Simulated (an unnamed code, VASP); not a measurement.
# GaSb: VASP beside the unnamed code, part 3 of 3

Wanted: the spread between two codes on one cell, functional and k mesh. The structure shown is the end of the unnamed-code relaxation below.

VASP 6.6.1 and the unnamed code.

So far: Starting point; the unnamed code: relaxation, r2SCAN; VASP: single point, r2SCAN.

### 3. VASP: single point, r2SCAN (continued)

Level of this step: r2SCAN; plane waves and PAW (Ga_d, Sb) (VASP).

Numbers of over 12 decimals in the logs are rounded to 6 here.

Parts of OUTCAR (step 3):

```text
ion  position               nearest neighbor table
   1  0.000  0.000  0.000-   2 2.63   2 2.63   2 2.63   2 2.63
   2  0.750  0.750  0.750-   1 2.63   1 2.63   1 2.63   1 2.63

  LATTYP: Found a body centered tetragonal cell.
 ALAT       =     4.2072580703
 C/A-ratio  =     1.4946906836

 Subroutine GETGRP returns: Found  8 space group operations
 (whereof  2 operations were pure point group operations)

The static configuration has the point symmetry C_1h.
 The point group associated with its full space group is D_2d.

   k-points           NKPTS =   1728   k-points in BZ     NKDIM =   1728   number of bands    NBANDS=     15

   dimension x,y,z NGX =    36 NGY =   36 NGZ =   32
   dimension x,y,z NGXF=    72 NGYF=   72 NGZF=   64

   ENCUT  =  550.0 eV  40.42 Ry    6.36 a.u.   8.28  8.28  8.05*2*pi/ulx,y,z

   NELECT =      18.0000    total number of electrons

 k-points in reciprocal lattice and weights: Points of the shifted mesh
   0.04166667  0.04166667  0.04166667       0.001
   0.04166667  0.04166667  0.12500000       0.001
   0.04166667  0.04166667  0.20833333       0.001
   0.04166667  0.04166667  0.29166667       0.001
   0.04166667  0.04166667  0.37500000       0.001
   0.04166667  0.04166667  0.45833333       0.001
   0.04166667  0.04166667  0.54166667       0.001
   0.04166667  0.04166667  0.62500000       0.001
   0.04166667  0.04166667  0.70833333       0.001
[...]
0.95833333  0.95833333  0.87500000       0.001
   0.95833333  0.95833333  0.95833333       0.001

 average (electrostatic) potential at core
       1 -70.2892       2 -92.5126

 E-fermi :   5.3822

 k-point     1 :       0.0417    0.0417    0.0417
  band No.  band energies     occupation
    ...
      5     -10.5073      2.00000
      6      -7.1337      2.00000
      7       4.4497      2.00000
      8       4.8750      2.00000
      9       5.0717      2.00000
     10       5.9706      0.00000
     11       7.9511      0.00000
     12       7.9564      0.00000
     13       8.1665      0.00000
     14      11.4967      0.00000
    ...

 k-point     2 :       0.0417    0.0417    0.1250
  band No.  band energies     occupation
    ...
      5     -10.5071      2.00000
      6      -7.0266      2.00000
      7       3.4865      2.00000
      8       4.3664      2.00000
      9       5.0237      2.00000
     10       6.5021      0.00000
     11       8.0424      0.00000
     12       8.0595      0.00000
     13       8.8377      0.00000
     14      12.0263      0.00000
    ...

 k-point     3 :       0.0417    0.0417    0.2083
  band No.  band energies     occupation
    ...
      5     -10.5069      2.00000
      6      -6.7696      2.00000
      7       1.9935      2.00000
      8       4.0064      2.00000
      9       4.7775      2.00000
     10       6.4898      0.00000
     11       8.4393      0.00000
     12       8.5687      0.00000
     13       9.8170      0.00000
     14      12.7736      0.00000
    ...

  Total        1.0792885      1.0792885      0.0153893     -0.0000000     -0.0000000      0.0000000
  in kB       31.0691473     31.0691473      0.4430067     -0.0000000     -0.0000000      0.0000000
  external PRESSURE =      20.8604337 kB  Pullay stress =       0.0000000 kB

  energy-cutoff  :      550.00
  volume of cell :       55.66
      direct lattice vectors                 reciprocal lattice vectors
     0.000000000  2.974980712  3.144274721    -0.168068317  0.168068317  0.159019184
     2.974980712  0.000000000  3.144274721     0.168068317 -0.168068317  0.159019184
     2.974980712  2.974980712  0.000000000     0.168068317  0.168068317 -0.159019184

 POSITION                                       TOTAL-FORCE (eV/Angst)
 -----------------------------------------------------------------------------------
      0.00003      0.00003      0.00005        -0.000000     -0.000000     -0.000000
      4.46250      4.46250      4.71646         0.000000      0.000000      0.000000
 -----------------------------------------------------------------------------------
    total drift:                               -0.000010     -0.000010     -0.000004

  FREE ENERGIE OF THE ION-ELECTRON SYSTEM (eV)
  ---------------------------------------------------
  free  energy   TOTEN  =       -37.5738947848 eV

  energy  without entropy=      -37.5738947848  energy(sigma->0) =      -37.57389478

 total charge
# of ion       s       p       d       tot
------------------------------------------
    1        0.876   0.793   9.968  11.637
    2        1.104   1.375   0.031   2.510
--------------------------------------------------
tot          1.979   2.169   9.999  14.147

[... 3 further parts left out ...]
```

The gap is read on the k-mesh alone, so it is an upper bound where the band edges lie off the mesh.

### 4. Comparison

Known differences besides the potentials themselves: VASP keeps PBE cores, the unnamed code makes them for the functional; the data sets hold 28 valence electrons in the unnamed code (on its PAW soft_1 files) and 18 in VASP; the cutoff is 500 eV in the unnamed code and 550 eV in VASP; the unnamed code's pressure holds a Pulay correction, VASP's none. Total energies have different zeros and are not compared.

Both answers:

```
              quantity  unnamed  VASP  difference
        pressure (GPa)    2.05   2.09       -0.04
gap on the k mesh (eV)   0.639  0.621      +0.018
```

A gap on the mesh is an upper bound, since the band edges may lie between its points.

### 5. What came out

```json
{
  "difference in gap on the k mesh (single point, r2SCAN)": "0.018 eV"
}
```

In words: The difference in gap on the k mesh is 0.018 eV (single point, r2SCAN), within the 0.08 eV picked in this series as the mark of a large difference. The data sets hold unlike numbers of valence electrons (28 in the unnamed code and 18 in VASP), so part of the differences may come from the potentials. How closely two codes agree says nothing of how well the functional describes the real material.

Run times and hardware (r2SCAN, GaSb, 2 atoms, k-mesh 12×12×12), on shared hosts:

| program | run | cutoff | hardware | wall time |
| --- | --- | --- | --- | --- |
| VASP | SCF | 550 eV | 2 MPI ranks of Intel Xeon Platinum 8259CL at 2.50GHz (Skylake/Cascade Lake) | not given |
| unnamed code | cell relaxation | 500 eV | 4 threads of AMD EPYC 9B45 (Zen 5) | 35 s |

[Lines on the potential files, build, host, timing and source positions are cut from VASP's logs without a mark.]

[Logs are printed without paths, hosts, clocks, repeated set-up lines and the standing remarks that a program may print on its own settings, such as how far it seeks lower states.]

[Hosts, paths, dates, database ids (printed as entryN), source tags and the programs' standing remarks are cut or masked in the printed files.]

[VASP runs that did not converge can be left out without a line of their own.]
